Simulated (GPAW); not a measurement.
# GeSe2 (I-42d) in GPAW: convergence with k mesh

Aim: find how far k mesh must go before the results for GeSe2 settle, at PBE. This setting moves, with any that are tied to it; all else stays.

Program: GPAW 26.7.0. These are calculated values, not measurements. Logs are shortened: lines on timing, memory, paths and dates and some standing lists are left out, and cuts for length are marked. The log counts tension as positive stress, the text compression.

## Step 1: The structure

Symmetry: I-42d, No. 122, tetragonal system. The conventional cell has a = 5.937 Å, b = 5.937 Å, c = 9.571 Å, α = 90.00°, β = 90.00°, γ = 90.00°. Se (site symmetry 2) is surrounded by 2 Ge at 2.37 Å. Ge (site symmetry -4) has 4 Se at 2.37 Å as nearest neighbours.

The cell comes from a database or a generator and needn't be the stable form of this composition.

## Step 2: With k mesh 2 × 2 × 2

run.py reads:

```python
from ase import Atoms
from ase.dft.bandgap import bandgap
from ase.io import write
from ase.units import GPa
from gpaw import GPAW, PW

atoms = Atoms(['Se', 'Se', 'Se', 'Se', 'Ge', 'Ge'],
              cell=[[-2.9683150457, 2.9683150457, 4.7856540259],
                    [2.9683150457, -2.9683150457, 4.7856540259],
                    [2.9683150457, 2.9683150457, -4.7856540259]],
              scaled_positions=[[0.11295678, 0.125, 0.48795678],
                                [0.875, 0.36295678, 0.98795678],
                                [0.375, 0.88704322, 0.01204322],
                                [0.63704322, 0.625, 0.51204322],
                                [0.0, 0.0, 0.0],
                                [0.75, 0.25, 0.5]],
              pbc=True)

calc = GPAW(mode=PW(600),
            xc='PBE',
            kpts={'size': (2, 2, 2), 'gamma': True},
            occupations={'name': 'fermi-dirac', 'width': 0.05},
            nbands=30,
            convergence={'density': 1e-05, 'energy': 1e-05},
            maxiter=100,
            txt='gpaw.txt')
atoms.calc = calc
energy = atoms.get_potential_energy()
forces = atoms.get_forces()
stress = atoms.get_stress()
calc.write('gs.gpw')
write('result.traj', atoms)
print(f'Energy: {energy:.6f} eV')
print('Forces (eV/A):')
print(forces.round(4))
print('Stress (GPa):', (stress / GPa).round(3))
print('Fermi level:', round(calc.get_fermi_level(), 4), 'eV')
print(f'Gap: {bandgap(calc)[0]:.4f} eV, direct: {bandgap(calc, direct=True)[0]:.4f} eV')
```

Potentials or basis: GPAW PAW data sets (gpaw-data 1.2.1), pw.

On the command line:

```
OMP_NUM_THREADS=1 python run.py
```

It took 18 s on 1 thread of Arm Neoverse V1, shared host; peak memory 0.22 GiB.

Results:

```
Free energy            : -24.4105 eV
Pressure               : 2.3 GPa
Largest force          : 0.240 eV/Å
Band gap on the k mesh : 1.67 eV, indirect (least direct gap 1.81 eV)
```

## Step 3: With k mesh 3 × 3 × 3

run.py, as its differences from that of step 2:

```diff
@@ -20,3 +20,3 @@
             xc='PBE',
-            kpts={'size': (2, 2, 2), 'gamma': True},
+            kpts={'size': (3, 3, 3), 'gamma': True},
             occupations={'name': 'fermi-dirac', 'width': 0.05},
```

Potentials or basis: GPAW PAW data sets (gpaw-data 1.2.1), pw.

On the command line:

```
OMP_NUM_THREADS=1 python run.py
```

Wall time 25 s (1 thread of Arm Neoverse V1, shared host); peak memory 0.22 GiB.

What came out:

| Item | Value |
| --- | --- |
| Free energy | -24.5195 eV |
| Pressure | 2.2 GPa |
| Largest force | 0.310 eV/Å |
| Band gap on the k mesh | 1.82 eV, direct |

## Step 4: With k mesh 4 × 4 × 4

run.py, as its differences from that of step 3:

```diff
@@ -20,3 +20,3 @@
             xc='PBE',
-            kpts={'size': (3, 3, 3), 'gamma': True},
+            kpts={'size': (4, 4, 4), 'gamma': True},
             occupations={'name': 'fermi-dirac', 'width': 0.05},
```

On the command line:

```
OMP_NUM_THREADS=1 python run.py
```

It took 51 s on 1 thread of Arm Neoverse V1, shared host; peak memory 0.25 GiB.

Results (log left out):

- Free energy: -24.5214 eV
- Pressure: 2.2 GPa
- Largest force: 0.318 eV/Å
- Band gap on the k mesh: 1.67 eV, indirect (least direct gap 1.82 eV)

## Step 5: With k mesh 5 × 5 × 5

run.py, as its differences from that of step 4:

```diff
@@ -20,3 +20,3 @@
             xc='PBE',
-            kpts={'size': (4, 4, 4), 'gamma': True},
+            kpts={'size': (5, 5, 5), 'gamma': True},
             occupations={'name': 'fermi-dirac', 'width': 0.05},
```

On the command line:

```
OMP_NUM_THREADS=1 python run.py
```

Run time: 77 s. Hardware: 1 thread of Arm Neoverse V1, shared host; peak memory 0.28 GiB.

The run converged. Its results:

```yaml
Free_energy: -24.5225 eV
Pressure: 2.2 GPa
Largest_force: 0.320 eV/Å
Band_gap_on_the_k_mesh: 1.72 eV, indirect (least direct gap 1.82 eV)
```

## Step 6: With k mesh 6 × 6 × 6

run.py, as its differences from that of step 5:

```diff
@@ -20,3 +20,3 @@
             xc='PBE',
-            kpts={'size': (5, 5, 5), 'gamma': True},
+            kpts={'size': (6, 6, 6), 'gamma': True},
             occupations={'name': 'fermi-dirac', 'width': 0.05},
```

Potentials or basis: GPAW PAW data sets (gpaw-data 1.2.1), pw.

On the command line:

```
OMP_NUM_THREADS=1 python run.py
```

It took 2 min on 1 thread of Arm Neoverse V1, shared host; peak memory 0.34 GiB.

Results (log left out):

```
Free energy            : -24.5227 eV
Pressure               : 2.2 GPa
Largest force          : 0.320 eV/Å
Band gap on the k mesh : 1.67 eV, indirect (least direct gap 1.82 eV)
```

## Step 7: With k mesh 7 × 7 × 7

run.py, as its differences from that of step 6:

```diff
@@ -20,3 +20,3 @@
             xc='PBE',
-            kpts={'size': (6, 6, 6), 'gamma': True},
+            kpts={'size': (7, 7, 7), 'gamma': True},
             occupations={'name': 'fermi-dirac', 'width': 0.05},
```

On the command line:

```
OMP_NUM_THREADS=1 python run.py
```

It took 2.9 min on 1 thread of Arm Neoverse V1, shared host; peak memory 0.41 GiB.

The run converged. Its results:

```yaml
Free_energy: -24.5227 eV
Pressure: 2.2 GPa
Largest_force: 0.320 eV/Å
Band_gap_on_the_k_mesh: 1.68 eV, indirect (least direct gap 1.82 eV)
```

## Step 8: With k mesh 9 × 9 × 9

run.py, as its differences from that of step 7:

```diff
@@ -20,3 +20,3 @@
             xc='PBE',
-            kpts={'size': (7, 7, 7), 'gamma': True},
+            kpts={'size': (9, 9, 9), 'gamma': True},
             occupations={'name': 'fermi-dirac', 'width': 0.05},
```

Potentials or basis: GPAW PAW data sets (gpaw-data 1.2.1), pw.

On the command line:

```
OMP_NUM_THREADS=1 python run.py
```

gpaw.txt:

```text
__  _  _
 | _ |_)|_||  |
 |__||  | ||/\| - 26.7.0

Input parameters:
  mode=PW(ecut=600.0),
  convergence={'density': 1e-05, 'energy': 1e-05},
  kpts=MonkhorstPack(size=(9, 9, 9), gamma=True),
  maxiter=100,
  nbands=30,
  occupations=Occupations(name='fermi-dirac', width=0.05),
  xc=XC(name='PBE')

Diagonalizing LCAO Hamiltonian
Converting LCAO to pw mode

           Se
             Se
          Ge
              Se

        Ge
             Se

Atoms  # Å, Bohr magnetons
|   | symbol |         x |         y |         z |    initial magnetic moments |
|---|--------|-----------|-----------|-----------|-----------------------------|
| 0 |     Se |  1.484158 |  1.412661 | -1.196414 | ( 0.0000,  0.0000,  0.0000) |
| 1 |     Se |  1.412661 |  4.452473 |  1.196414 | ( 0.0000,  0.0000,  0.0000) |
| 2 |     Se |  1.555654 | -1.484158 |  5.982068 | ( 0.0000,  0.0000,  0.0000) |
| 3 |     Se |  1.484158 |  1.555654 |  3.589241 | ( 0.0000,  0.0000,  0.0000) |
| 4 |     Ge |  0.000000 |  0.000000 |  0.000000 | ( 0.0000,  0.0000,  0.0000) |
| 5 |     Ge | -0.000000 |  2.968315 |  2.392827 | ( 0.0000,  0.0000,  0.0000) |

Unit cell  # Å
| periodic |         x |         y |         z |  lengths |     angles |
|----------|-----------|-----------|-----------|----------|------------|
|      yes | -2.968315 |  2.968315 |  4.785654 | 6.365868 | 124.413037 |
|      yes |  2.968315 | -2.968315 |  4.785654 | 6.365868 | 124.413037 |
|      yes |  2.968315 |  2.968315 | -4.785654 | 6.365868 |  82.512525 |

Number of symmetries: 4
Symmetry operations  # r_c * U_cc + t_c -> r_c
|   | kind |            matrix            |
|---|------|------------------------------|
| 0 |  E   |  1, 0, 0,  0, 1, 0,  0, 0, 1 |
| 1 |  C2  |  0, 1, 0,  1, 0, 0, -1,-1,-1 |
| 2 |  S4  |  0, 0, 1, -1,-1,-1,  0, 1, 0 |
| 3 |  S4  | -1,-1,-1,  0, 0, 1,  1, 0, 0 |

BZ-sampling:
  Number of BZ points: 729
  Number of IBZ points: 105

  Monkhorst-Pack size: [9, 9, 9]
  Monkhorst-Pack shift: [0, 0, 0]

K-points  # in reciprocal-cell coordinates
|     |                                coordinates |     weight |
|-----|--------------------------------------------|------------|
|   0 | (  0.00000000,   0.00000000,   0.00000000) | 0.00137174 |
|   1 | (  0.11111111,  -0.11111111,   0.00000000) | 0.00548697 |
|   2 | (  0.11111111,  -0.11111111,   0.11111111) | 0.00548697 |
|   3 | (  0.11111111,   0.00000000,   0.00000000) | 0.01097394 |
|   4 | (  0.11111111,   0.11111111,  -0.11111111) | 0.00274348 |
|   5 | (  0.22222222,  -0.22222222,  -0.11111111) | 0.00548697 |
|   6 | (  0.22222222,  -0.22222222,   0.00000000) | 0.00548697 |
|   7 | (  0.22222222,  -0.22222222,   0.11111111) | 0.00548697 |
|   8 | (  0.22222222,  -0.22222222,   0.22222222) | 0.00548697 |
|   9 | (  0.22222222,  -0.11111111,  -0.11111111) | 0.01097394 |
| ... |                                            |            |
| 104 | (  0.44444444,   0.44444444,   0.44444444) | 0.01097394 |

Plane wave coefficients: 5672
Cutoff: 600.0 eV

Spin-components: 1 (collinear spins)
Bands:           30
Projectors:      30
Spin-degeneracy: 2
Datatype:        complex128

Parallelization:
  kpt:    1
  domain: 1
  band:   1

Density:
  Valence electrons: 32.0
  Components: 1
  Grid points: [36 36 36]
  Charge: 0.0  # |e|

Potential:
  Grid points: [36 36 36]

species:
  Se:
    name:    Selenium
    Z:       34.0
    valence: 6
    core:    28
    charge:  0.0  # [|e|]
    compensation charges:
      type: gauss
      rc: 0.27  # [Å]
      lmax: 2
    cutoffs:
      filter: 1.77  # [Å]
      core: 2.67  # [Å]
    projectors
    | kind |    occ | energy [eV] | rcut [Å] |
    |------|--------|-------------|----------|
    |   4s |  2.000 |     -17.277 |    0.847 |
    |   4p |  4.000 |      -6.512 |    1.005 |
    |    s |        |       9.935 |    0.847 |
    |    p |        |      20.699 |    1.005 |
    |    d |        |       0.000 |    0.847 |

    Using partial waves for Se as LCAO basis

  Ge:
    name:    Germanium
    Z:       32.0
    valence: 4
    core:    28
    charge:  0.0  # [|e|]
    compensation charges:
      type: gauss
      rc: 0.32  # [Å]
      lmax: 2
    cutoffs:
      filter: 1.77  # [Å]
      core: 3.42  # [Å]
    projectors
    | kind |    occ | energy [eV] | rcut [Å] |
    |------|--------|-------------|----------|
    |   4s |  2.000 |     -11.726 |    1.005 |
    |   4p |  2.000 |      -3.896 |    1.005 |
    |    s |        |      15.485 |    1.005 |
    |    p |        |      23.315 |    1.005 |
    |    d |        |       0.000 |    1.005 |

    Using partial waves for Ge as LCAO basis

Reference energy: -378609.404227  # eV

eigensolver:
  PPCG
  Converge bands: occupied
  niter=2

density mixing:
  MSR1-Mixer
  Pratt-step length: 0.05
  Maximum mixing coefficient: 0.75
  Old densities: 10
  SVD Regularization: 0.005
  Good broyden scale: 1.0
  Trust region scale: 1.0
  Backstep threshold: 4.0
  History deletion threshold: 6.0
  Fourier metric: weight=20.0, sigma=0.015

occupation numbers:
  Fermi-Dirac:
    width: 0.0500  # eV

poisson solver:
  ecut: 4800.0  # eV

xc functional:
  name: PBE with 2 nearest neighbor stencil

convergence criteria:
[... 6 lines left out ...]
|iter     | |      energy | eigst |  dens |
|---------|-|-------------|-------|-------|
|iter:   1| |  -24.904839 | -0.34 |       |
|iter:   2| |  -24.831039 | -2.22 | -1.00 |
|iter:   3| |  -24.529775 | -2.27 | -1.03 |
|iter:   4| |  -24.521728 | -3.16 | -1.59 |
|iter:   5| |  -24.522621 | -4.36 | -2.35 |
|iter:   6| |  -24.522741 | -5.46 | -2.91 |
|iter:   7| |  -24.522748c| -6.35 | -3.39 |
|iter:   8| |  -24.522748c| -7.41c| -4.21 |
|iter:   9| |  -24.522748c| -7.76c| -4.76 |
|iter:  10| |  -24.522748c| -8.38c| -5.38c|

Converged in 10 steps
Energy contributions relative to reference atoms: (reference = -378609.404227)

Energy contributions:
  Kinetic:          53.791011
  Coulomb:         -51.049167
  Zero:             -0.037980
  External:          0.000000
  Xc:              -27.226612
  Entropy:          -0.000000
  Spinorbit:         0.000000
  ----------------------------
  Free energy:     -24.522748
  Extrapolated:    -24.522748

dipole moment: (-10.111354, -9.197219, -15.565085)  # |e|*Ang

Fermi level: 4.110
Eigenvalues  # (at kpt = [0.000, 0.000, 0.000])
| band index |      eig [eV] | occ [0-2] |
|------------|---------------|-----------|
|          0 |       -10.839 |     2.000 |
|        ... |               |           |
|          8 |        -0.374 |     2.000 |
|          9 |         0.007 |     2.000 |
|         10 |         1.469 |     2.000 |
|         11 |         1.469 |     2.000 |
|         12 |         1.476 |     2.000 |
|         13 |         2.909 |     2.000 |
[... 8 lines left out ...]
|         22 |        10.038 |     0.000 |
|         23 |        10.134 |     0.000 |
|        ... |               |           |
|         29 |        12.575 |     0.000 |

Gap: 1.665 eV
Transition (v -> c):
  (s=0, k=0, n=15, [0.00, 0.00, 0.00]) -> (s=0, k=100, n=16, [0.44, 0.44, -0.44])
Direct/indirect transitions are different
Direct gap: 1.820 eV
Transition at: (s=0, k=0, n=15, [0.00, 0.00, 0.00])

Forces  # eV/Ang
|        x |        y |        z |
|----------|----------|----------|
|  0.00003 |  0.32021 | -0.00003 |  # Se   0
|  0.32021 | -0.00003 |  0.00003 |  # Se   1
| -0.32021 |  0.00003 |  0.00003 |  # Se   2
| -0.00003 | -0.32021 | -0.00003 |  # Se   3
|  0.00000 |  0.00000 |  0.00000 |  # Ge   4
|  0.00000 |  0.00000 |  0.00000 |  # Ge   5

Stress tensor  # eV/Ang^3
|         x |         y |         z |
|-----------|-----------|-----------|
| -0.014741 |  0.000000 |  0.000000 |
|  0.000000 | -0.014741 |  0.000000 |
|  0.000000 |  0.000000 | -0.011048 |

# Writing to gs.gpw (mode='')
```

Wall time 5.7 min (1 thread of Arm Neoverse V1, shared host); peak memory 0.63 GiB.

Results:

| Quantity | Value |
| --- | --- |
| Free energy | -24.5227 eV |
| Pressure | 2.2 GPa |
| Largest force | 0.320 eV/Å |
| Band gap on the k mesh | 1.67 eV, indirect (least direct gap 1.82 eV) |

## Step 9: The series at a glance

| k mesh | energy less the tightest run, at zero smearing (meV/atom) | pressure (GPa) | largest force (eV/Å) | gap on the mesh (eV) | SCF cycles | CPU time (s) | peak memory (GiB) |
| --- | --- | --- | --- | --- | --- | --- | --- |
| 2 × 2 × 2 | 18.70 | 2.32 | 0.240 | 1.666 | 10 | 18 | 0.22 |
| 3 × 3 × 3 | 0.55 | 2.16 | 0.310 | 1.820 | 10 | 25 | 0.22 |
| 4 × 4 × 4 | 0.22 | 2.17 | 0.318 | 1.674 | 10 | 51 | 0.25 |
| 5 × 5 × 5 | 0.04 | 2.16 | 0.320 | 1.716 | 11 | 77 | 0.28 |
| 6 × 6 × 6 | 0.01 | 2.16 | 0.320 | 1.674 | 10 | 120 | 0.34 |
| 7 × 7 × 7 | 0.00 | 2.16 | 0.320 | 1.678 | 10 | 170 | 0.41 |
| 9 × 9 × 9 | 0.00 | 2.16 | 0.320 | 1.665 | 10 | 340 | 0.63 |

Against the tightest run, the energy stays within 1 meV/atom from 3 × 3 × 3 on; the pressure stays within 0.1 GPa from 3 × 3 × 3 on; the largest force stays within 0.005 eV/Å from 4 × 4 × 4 on. Not settled before the last step: the gap on the mesh (to 0.01 eV). Meshes of other sizes hit other points, so gaps and Fermi surfaces needn't settle smoothly. The tightest run that finished is the yardstick and may itself not be fully converged.

Caveats: an odd mesh through Γ misses points on the zone boundary, where band edges often lie.
